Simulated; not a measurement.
**Na-23 NMR of the central transition in Na2P3HO9**

Cell: a computed structure from the Materials Project (it need not be an observed phase).

Space group P-1 (No. 2); a = 6.7886, b = 7.2691, c = 7.8567 Å, α = 92.32°, β = 102.53°.

| site | Wyckoff | site symmetry | x | y | z |
| --- | --- | --- | --- | --- | --- |
| Na1 | 2i | 1 | 0.5849 | 0.6429 | 0.8454 |
| Na3 | 2i | 1 | 0.0879 | 0.6535 | 0.8532 |
| H | 2i | 1 | 0.7964 | 0.9797 | 0.8216 |
| P7 | 2i | 1 | 0.0954 | 0.1615 | 0.7776 |
| P9 | 2i | 1 | 0.5367 | 0.1698 | 0.7760 |
| P11 | 2i | 1 | 0.7669 | 0.3622 | 0.5522 |
| O13 | 2i | 1 | 0.1248 | 0.3107 | 0.9189 |
| O15 | 2i | 1 | 0.5852 | 0.3152 | 0.9190 |
| O17 | 2i | 1 | 0.6398 | 0.9803 | 0.8208 |
| O19 | 2i | 1 | 0.0091 | 0.9784 | 0.8114 |
| O21 | 2i | 1 | 0.3053 | 0.1157 | 0.7158 |
| O23 | 2i | 1 | 0.9652 | 0.2314 | 0.5955 |
| O25 | 2i | 1 | 0.5898 | 0.2273 | 0.5980 |
| O27 | 2i | 1 | 0.7939 | 0.5280 | 0.6739 |
| O29 | 2i | 1 | 0.2843 | 0.6226 | 0.6406 |

One atom of each set is listed.

The numbers come from a DFT calculation (r2SCAN, plane waves and PAW, scalar-relativistic, 500 eV cutoff, Γ-centred 3×3×3 k-points, Fermi–Dirac smearing 0.02 eV).

Na-23 has I = 3/2 and Q = 104.0 mb (Pyykkö 2018); at 28.2 T its Larmor frequency is ν₀ = 317.8 MHz. Only the quadrupole interaction is simulated: positions count from each site's isotropic chemical shift, and J coupling is left out, as are shift anisotropy and dipolar coupling, which fast spinning averages.

Problem. Give C_Q, η, the quadrupolar product P_Q = |C_Q|(1 + η²/3)^½, the second-order isotropic shift and the breadth of the pattern (fast magic-angle spinning) for each Na site.

Solution. 

| site | first shell | C_Q (MHz) | η | P_Q (MHz) | δ_QIS (ppm) | breadth (kHz) |
| --- | --- | --- | --- | --- | --- | --- |
| Na1 | 6 O at 2.29–2.50 Å | 2.28 | 0.24 | 2.30 | -1.31 | 0.948 |
| Na3 | 6 O at 2.34–2.57 Å | 0.881 | 0.13 | 0.884 | -0.193 | 0.137 |

δ_QIS = −(ν_Q²/30ν₀²)[I(I+1) − 3/4](1 + η²/3) × 10⁶ ppm with ν_Q = 3|C_Q|/[2I(2I−1)]; it falls as 1/B₀² in ppm, and the breadth as 1/B₀ in kHz.

At this cell the principal stresses reach 5 GPa in size with r2SCAN, which can matter for small gradients. The largest force is 0.8 eV/Å, so the atoms aren't at the calculated equilibrium and relaxing them would move these values.

The run took 70 s of wall time (70 s of CPU time) and 1.6 GiB at its peak, on 1 thread of Intel Xeon 6975P-C (Granite Rapids) (x86_64; 16 cores open to the job, memory cap 2.5 GiB, no GPU), a shared host with a load of 0.5 a core.
